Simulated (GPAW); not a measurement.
Runs of GPAW 26.7.0 on TiO2. Symmetry: P4_2/mnm, No. 136, tetragonal system. Conventional cell: a = 4.600 Å, b = 4.600 Å, c = 2.959 Å, α = 90.00°, β = 90.00°, γ = 90.00°. Ti (site symmetry mmm) is surrounded by 6 O at 1.95 to 1.98 Å. Around O (site symmetry m2m) lie 3 Ti at 1.95 to 1.98 Å. The cell is a database's computed one.

| task | level | potentials or basis | U | cell | k mesh | cutoff (eV) | smearing | maxiter | optimizer | fmax | max steps | response ecut | grid spacing | other keys | gap on the mesh (eV) | pressure (GPa) | largest force (eV/Å) |
| --- | --- | --- | --- | --- | --- | --- | --- | --- | --- | --- | --- | --- | --- | --- | --- | --- | --- |
| relaxation of cell and atoms | RPBE+D3(BJ) | the program's PAW data sets (release 1.2.1) made for this functional, pw | - | relaxed | 4 × 4 × 6 | 800 | fermi-dirac 0.05 eV | 150 | BFGS | 0.05 eV/Å | 40 | - | - | - | 1.93 | -0.6 | 0.01 |
| dielectric tensor | PBEsol+U | PAW data sets generated in the run's folder for this functional, pw | Ti d U = 3 eV | as given | 5 × 5 × 7 | 550 | fermi-dirac 0.001 eV | 150 | - | - | - | 60 eV | - | - | 2.30 | - | - |
| single point | PBE | GPAW PAW data sets (gpaw-data 1.2.1), pw | - | as given | 4 × 4 × 6 | 800 | fermi-dirac 0.05 eV | 50 | - | - | - | - | - | several, not listed | 1.87 | (a) | (b) |
| relaxation of cell and atoms | MS2 | GPAW PAW data sets (gpaw-data 1.2.1), pw | - | relaxed | 4 × 4 × 6 | 800 | fermi-dirac 0.05 eV | 150 | FIRE | 0.02 eV/Å | 40 | - | - | - | 2.25 | 0.0 | - |
| band structure | PBE | GPAW PAW data sets (gpaw-data 1.2.1), fd | - | as given | 4 × 4 × 6 | - | fermi-dirac 0.05 eV | 150 | - | - | - | - | 0.16 Å | - | 1.87 | - | 0.06 |
| optical spectrum | PBEsol+U | PAW data sets generated in the run's folder for this functional, pw | Ti d U = 3 eV | as given | 5 × 5 × 7 | 550 | fermi-dirac 0.001 eV | 150 | - | - | - | 40 eV | - | - | 2.30 | - | - |
| energy-loss spectrum | PBEsol+U | PAW data sets generated in the run's folder for this functional, pw | Ti d U = 3 eV | as given | 5 × 5 × 7 | 550 | fermi-dirac 0.05 eV | 60 | - | - | - | 70 eV | - | several, not listed | 2.30 | - | - |

Alike in all rows: no spin polarisation.

Task: Estimate the missing entries.

Result: (a) 5.3; (b) 0.03.

Caveats: response on these states lacks terms of the Hamiltonian (some runs); the real-space grid changes only in steps as the cell moves (some runs); the long-wavelength limit can be off by several per cent where d states take part (some runs); an odd mesh through Γ misses points on the zone boundary, where band edges often lie (some runs); the PAW data sets were made with another functional, which shifts forces and pressure a little (some runs); the real-space grid adds noise to forces (some runs); spectra need much finer meshes, so this one isn't converged (some runs).

Run times: 7 timed runs behind this (inputs of 6 atoms) took 75 s to 24 min of wall time each (median 18 min), on one thread of various Arm Neoverse and Intel Xeon processors. For example: PBE single point, 75 s; RPBE+D3(BJ) cell relaxation, 4.7 min; PBE band structure, 18 min; MS2 cell relaxation, 24 min. This isn't a like-for-like benchmark. The hosts were shared with other jobs.
